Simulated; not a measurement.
# Run, CaSi2O5

Input file of the program:

```yaml
crystal:
  lattice:
    - [-6.644985, 0.0, 0.0]
    - [-1.26729, -4.261301, 2.960375]
    - [-1.26729, 4.261301, 2.960375]
  atoms:
    - { symbol: Ca, position: [0.75, 0.82941, 0.67059] }
    - { symbol: Ca, position: [0.25, 0.17059, 0.32941] }
    - { symbol: Si, position: [0.5, 0.5, 0.0] }
    - { symbol: Si, position: [0.0, 0.5, 0.0] }
    - { symbol: Si, position: [0.25, 0.81343, 0.68657] }
    - { symbol: Si, position: [0.75, 0.18657, 0.31343] }
    - { symbol: O, position: [0.25, 0.441, 0.059] }
    - { symbol: O, position: [0.75, 0.559, 0.941] }
    - { symbol: O, position: [0.0858, 0.1299, 0.7655] }
    - { symbol: O, position: [0.4142, 0.7345, 0.3701] }
    - { symbol: O, position: [0.9142, 0.8701, 0.2345] }
    - { symbol: O, position: [0.5858, 0.2655, 0.6299] }
    - { symbol: O, position: [0.6042, 0.2031, 0.1031] }
    - { symbol: O, position: [0.8958, 0.3969, 0.2969] }
    - { symbol: O, position: [0.3958, 0.7969, 0.8969] }
    - { symbol: O, position: [0.1042, 0.6031, 0.7031] }
  symmetry: { tolerance: 0.0003 }
kpoints:
  mp_grid: { grid: [4, 5, 5], shift: [0, 0, 0] }
magnetization:
  spin_polarized: false
scf:
  occupations: { method: fermi_dirac }
  lower_state_search: "off"
  max_iter: 200
hamiltonian:
  pseudopotentials: { kind: paw }
  xc: pbe
basis:
  ecutwfc: 420
  fft_grid_basis: typed
output:
  forces: true
  stress: true
  eigenvalues: true
  populations: true
  elf: true
  write_potential: true
  volumetric_format: npy
  dos:
    e_range: [-12, 8]
    de: 0.05
    projected: { site_lists: { Ca: [Ca], O: [O], Si: [Si] } }
checkpoint:
  read: saved_state
```

The saved state is an earlier solution for the same cell, perhaps on another mesh. 

Output (shortened):

```
Pseudopotentials: kind: paw
Pseudopotential: Ca, paw, valence charge 10, recommended cutoff 420 eV (normal), Ca.paw
Pseudopotential: Si, paw, valence charge 4, recommended cutoff 420 eV (normal), Si.paw
Pseudopotential: O, paw, valence charge 6, recommended cutoff 420 eV (normal), O.paw
Functional definition: PBE
  exchange = pbe_x(kappa = kappa, mu = beta*pi^2/3)
  correlation = pbe_c(beta = beta)
Crystal: 16 atoms, lattice volume = 167.654 Å³
Basis set: ecut = 420 eV, 3249 PW (Γ), exchange–correlation on 90×72×72 points (8 copies of the dense FFT grid, shifted against one another)
Bands: 64, of which v1, the nominal top of the filled ones, is band 48 counted from 1 (47 counted from 0)
Symmetry: 4 space group operations
Space group: C2/c (ITA 15), of the structure as read, at distance tolerance 1.7e-3 Å
k-points: 33 of 100
Initial density: read from a saved state, or passed on in memory by an earlier SCF of this step, an earlier step, the calling program or the single point that the run made first
Functional: x = pbe(κ = 0.804, μ = 0.2195), c = pbe(β = 0.0667)
SCF iter   1: F=—  Δρ=6.10e-4  dr2=2.02e-4
SCF iter   2: F=—  Δρ=2.99e-4  dr2=3.99e-5
SCF iter   3: F=—  Δρ=9.38e-5  dr2=7.44e-6
SCF iter   4: F=—  Δρ=1.99e-5  dr2=5.42e-7
SCF iter   5: F=—  Δρ=1.15e-5  dr2=1.47e-7
SCF iter   6: F=-11871.9707 eV  Δρ=2.56e-6  dr2=7.21e-9
Free energy (F): -11871.9707 eV
Harris-Foulkes:  -11871.9707 eV  (|F-HF|=1.92e-8)
Internal energy: -11871.9707 eV  (E = F + TS)
E sigma→0 (E₀):  -11871.9707 eV
Fermi energy:    9.9530 eV
--- Per-component energies (eV) ---
  E_band       = -226.6525
  E_kinetic    = 2520.5259
  E_local      = -4730.9765  (includes V_loc(G=0)·N_el)
  E_nonlocal   = 696.1094
  E_hartree    = 1639.7703
  E_xc         = -1245.4774
  E_vxc        = -1488.5910  (∫ρ·V_xc dr)
  E_paw        = -5354.4032  (= ΣΔE_a)
  E_vpaw       = -503.2886  (= ΣTr[D̂ρ^β])
  E_aug_tail   = 0.0253  (compensation charges beyond the density's cutoff)
  E_ewald      = -5397.5446
  E_smearing   =  0.0000  (= −TS)
--- Stress (GPa, compression-positive) ---
       -2.3039       0.0000      -0.9073
        0.0000      -3.5825       0.0000
       -0.9073       0.0000      -2.8168
  P = ⅓ Tr σ = -2.9011 GPa (-29.011 kbar)
--- Löwdin populations: 16 sites ---
  site symbol       q [e]
     0     Ca      8.2269
     1     Ca      8.2269
     2     Si      2.4235
     3     Si      2.4235
     4     Si      2.3992
     5     Si      2.3992
     6      O      6.8558
     7      O      6.8558
     8      O      6.8528
     9      O      6.8528
    10      O      6.8528
    11      O      6.8528
    12      O      6.8696
    13      O      6.8696
    14      O      6.8696
    15      O      6.8696
  spilling = 0.0135 (of n_electrons = 96.0000)
```

Absolute energies hang on the potentials; compare differences alone.

Origin: a database entry at a rescaled volume.

The run behind this (16 atoms in its input) took 26 s on one thread (processor not recorded). The program was a development build.
